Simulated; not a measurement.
## La$_{2}$Ni$_{3}$, a database entry at a rescaled volume

```
CELL_PARAMETERS angstrom
5.09120 0.00000 0.00000
2.54560 -4.84429 0.00000
0.00000 0.00000 -7.87255
ATOMIC_POSITIONS crystal
Ni 0.66900 0.16200 0.75000
Ni 0.83100 0.83800 0.25000
Ni 0.33100 0.83800 0.25000
Ni 0.16900 0.16200 0.75000
Ni 0.00000 0.00000 0.00000
Ni 0.50000 0.00000 0.50000
La 0.65630 0.68740 0.90960
La 0.84370 0.31260 0.40960
La 0.34370 0.31260 0.09040
La 0.15630 0.68740 0.59040
```

Level: LDA, with U_eff = 1.11 eV on La d (all-electron-ortho-atomic projectors), no spin polarisation; 420 eV; 8×8×5 Γ-centred mesh; fermi-dirac occupations (width 0.1 eV); the program, fixed geometry.

What happens at the Fermi level?

It is a metal, with about 8.3 states/eV a cell as the mean within 0.25 eV of the Fermi level, mostly La d (42 %) and Ni d (34 %).

What does the stress say?

The pressure is -6.2 GPa (compression positive), so with the atoms held at these fractions the cell would first shrink. The principal stresses -6.8, -5.9, -5.8 GPa differ, so its shape would change too.

Describe some of the short contacts.

Ni–Ni at 2.47 Å: least valence density 0.34 e/Å³ and ELF 0.28 there. Ni–La at 2.91 Å: least valence density 0.23 e/Å³ and ELF 0.18 there. La–La at 3.35 Å: least valence density 0.12 e/Å³ and ELF 0.05 there. Both are smooth PAW fields, read partly inside the augmentation spheres.

Which atom feels the largest force, and which way?

The largest is on La8 (and as large on other atoms): 0.15 eV/Å, components (0.00, 0.08, 0.12). It makes 36° with the line to a nearest neighbour, Ni3 at 2.91 Å, pointing towards it.

Give the Bader charges.

Bader charges in e: La +1.08, Ni -0.73 to -0.69. In the mean La gives up most and Ni takes most.

Origin: a database entry at a rescaled volume. Caveats: no spin polarisation, so a magnetic state may lie lower.

The run behind this (10 atoms in its input) needed 2.3 min on one thread (processor not recorded). The program was a development build.
